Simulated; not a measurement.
# Fixed-moment energies of KNiF₃ (Pm-3m)

All numbers are calculated (PBE+U, U_eff = 6.0 eV (Dudarev form) on Ni d, fully localised double counting, collinear spin, scalar-relativistic, 420 eV, PAW set soft_2, 5×5×5 mesh, Gaussian smearing of 0.05 eV) with a plane-wave PAW code.

```yaml
crystal:
  lattice:
    - [4.00000, 0.00000, 0.00000]
    - [0.00000, 4.00000, 0.00000]
    - [0.00000, 0.00000, 4.00000]
  atoms:
    - { symbol: K, position: [0.00000, 0.00000, 0.00000] }
    - { symbol: Ni, position: [0.50000, 0.50000, 0.50000] }
    - { symbol: F, position: [0.50000, 0.50000, 0.00000] }
    - { symbol: F, position: [0.00000, 0.50000, 0.50000] }
    - { symbol: F, position: [0.50000, 0.00000, 0.50000] }
```

The structure is that of a cell as deposited in COD, unrelaxed.

Cell and atoms stay fixed. The reference is a free state that was started with parallel moments (start: symmetry kept, no search) and keeps them. It has 8 d electrons in filled orbitals, 2 of them unpaired, the high-spin filling, a gap of 4.43 eV and a whole-number cell moment of 2 μB, as a collinear insulator must have; cell moment 2.00 μB, site moments in spheres Ni 1.76 μB, shell filling Ni 5↑ 3↓, 8.17 e. A natural orbital (eigenvector of a shell's occupation matrix) is counted as filled above 0.75 (0.9 in a metal) and as partly filled from 0.35 up to that; ↑ and ↓ are the spin channels. The formal moment from which the starts were built is 2 μB a cell. The total moment M = N↑ − N↓ was then locked, each spin with its own Fermi level. Locks at 70 % of the formal moment or more started from the reference's natural orbitals, filled by rank with the formal electron count; the others from atoms with scaled moments, and the lock at zero from atoms without moments.

| M (μB/cell) | ΔE (meV/atom) | ΔE (eV/cell) | site moments (μB) | shell filling | E_F↑ − E_F↓ (eV) | flags |
| --- | --- | --- | --- | --- | --- | --- |
| 0.00 | 529.7 | 2.65 | under 0.05 | Ni 3↑(+2 partly) 3↓(+2 partly), 8.48 e | 0.00 | – |
| 1.00 | 367.8 | 1.84 | Ni 1.00 | Ni 3↑(+2 partly) 3↓, 8.42 e | -3.02 | – |
| 1.50 | 203.9 | 1.02 | Ni 1.41 | Ni 5↑ 3↓, 8.32 e | -3.67 | – |

ΔE counts from the reference.

Question: What does a lock at M = 1.80 μB give?

Answer: ΔE = 85.4 meV/atom (0.43 eV per cell), site moments Ni 1.63 μB, filling Ni 5↑ 3↓, 8.24 e.

Turning one electron's spin changes M by 2 μB. From the reference, going to 1.80 μB turns 0.10 electrons from spin up to down and costs 0.43 eV, or 4.27 eV per electron turned; going to 1.50 μB turns 0.25 electrons from spin up to down and costs 1.02 eV, or 4.08 eV per electron turned. In a gapped state the first turned electron must leave a filled band of one spin for an empty band of the other, so E(M) has a kink at the free moment. Where both spins are metallic, the slope dE/dM is half the difference of the two Fermi levels, -2.07 eV/μB at M = 1.80 μB. A straight line of that slope from the reference gives 2.07 × 0.20 = 0.415 eV, against 0.427 eV found, near that line and not at half of it as for a parabola: the mark of a kink.

At M = 0.00, 1.00 μB the count of filled and partly filled orbitals of each spin differs from the reference's, which may be the change of moment itself or a change of state.

At M = 0.00 μB the shells hold other numbers of electrons than in the reference (8.48 against 8.17 an ion), so charge has moved as well as spin.

For M = 1.00 μB: With J = 0 the Hubbard energy is (U/2) Σ λ(1 − λ), a penalty on fractional natural occupations. The sums Σ λ(1 − λ) over the cell's shells are 0.18 for the reference and 0.69 for the locked state, which at U/2 = 3.00 eV give 0.53 and 2.08 eV per cell. Of the difference of 1.84 eV per cell, the Hubbard term gives 1.55 eV and all other terms 0.29 eV, so most of it is the Hubbard term. The other terms are taken on each state's own density, so they aren't the result of a run without U.

In the reference the fixed cell carries a pressure of 6.3 GPa (the cell is smaller than this level of theory would relax to); relaxing would change energies and could change the order of close states.

With one Ni ion in the cell, Ni moments can't oppose each other.

The points needn't share one orbital state, so they needn't lie on one smooth curve, and a lower state can't be excluded at any of them. For metallic states the mesh is coarse, so energy differences carry some meV/atom. U wasn't fitted or computed for this material, so the results show what this U gives and needn't match the real solid. A gap on the mesh alone may shrink between mesh points.

Cost: 11 timed runs behind this (inputs of 5 atoms) took 1.2 to 12 s of wall time each (median 2.4 s), on 4 threads of Arm Neoverse V1. Launch command: `dft run input.yaml --threads 4 --pin off --max-ram 6144MiB --backend cpu --events-out ev --progress --plain --runs-dir out`. The hosts were shared, and the program was a development build.
